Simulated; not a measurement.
## CsGeCl3, space group R3m: a convergence test of the plane-wave cutoff

Computed with the Python package of the program (0.2.0).

Script `ecut_csgecl3.py`:
```python
# -*- coding: utf-8 -*-
"""Cutoff test for CsGeCl3."""

import warnings

import dft as az
import pandas as pd

warnings.simplefilter("ignore", az.DeckWarning)

structure = (
    az.Lattice.from_parameters(7.69363278, 7.69363278, 9.5349016, alpha=90, beta=90, gamma=120)
    .space_group(160)
    .atom("Cs", [1 / 3, 2 / 3, 0.66507002])
    .atom("Ge", [1 / 3, 2 / 3, 0.18219982])
    .atom("Cl", [0.1826915, 0.365383, 0.31402117])
    .primitive()
)

base = (
    structure.calculation()
    .kpoints(3, 3, 3)
    .occupations("fixed")
    .functional("pbe")
    .forces()
    .stress()
)

rows = []
for value in [300, 400, 500, 600, 700]:
    rep = base.basis(value).run().report
    rows.append((value, rep["free_energy_ev"] / len(rep["lattice"]["sites"]), rep["n_iterations"], sum(rep["stress_gpa"][i][i] for i in range(3)) / 3, max(abs(f) for row in rep["forces_ev_ang"] for f in row), rep["n_pw"]))

table = pd.DataFrame(rows, columns=["cutoff (eV)", "F/atom (eV)", "iterations", "P (GPa)", "max force (eV/A)", "plane waves"])
print(table.round(5).to_string(index=False))

# differences from the last row
for row in rows[:-1]:
    shift = 1000 * (row[1] - rows[-1][1])
    print(f"{row[0]}: {shift:+.2f} meV/atom" + ("  (within 1 meV)" if abs(shift) < 1 else ""))
```

Running `python ecut_csgecl3.py` prints:
```text
 cutoff (eV)  F/atom (eV)  iterations  P (GPa)  max force (eV/A)  plane waves
         300  -2642.18966           6  0.87331           0.42000         1935
         400  -2642.22227           6  0.85885           0.40589         2945
         500  -2642.22265           6  0.85752           0.40530         4103
         600  -2642.22274           6  0.85743           0.40522         5461
         700  -2642.22275           6  0.85737           0.40517         6889
300: +33.09 meV/atom
400: +0.47 meV/atom  (within 1 meV)
500: +0.10 meV/atom  (within 1 meV)
600: +0.01 meV/atom  (within 1 meV)
```

From 400 eV on it stays within 1 meV an atom of the value at 700 eV; the first row (300 eV) is off by 33.1 meV and the last but one by 0.01 meV. The energy falls steadily, as expected when plane waves are added. The pressure moves from 0.87 to 0.86 GPa (the program's stress holds a Pulay correction, so it settles early).

Caveats:
- Pressure is positive in compression.
- The structure comes from a database of computed cells and needn't be a stable or known phase.
- Shifts are counted from the last row, which is itself no proven limit.
- The script silences the warnings on its input, which a real study should read.
- Run time: 11 s on 1 thread of Intel(R) Xeon(R) 6975P-C (Granite Rapids), with other jobs on the host, peak memory 0.58 GiB.

(A comment or docstring line of the script was reworded after the run, the code is as it ran; lines on the test bed's own set-up are left out of the output.)
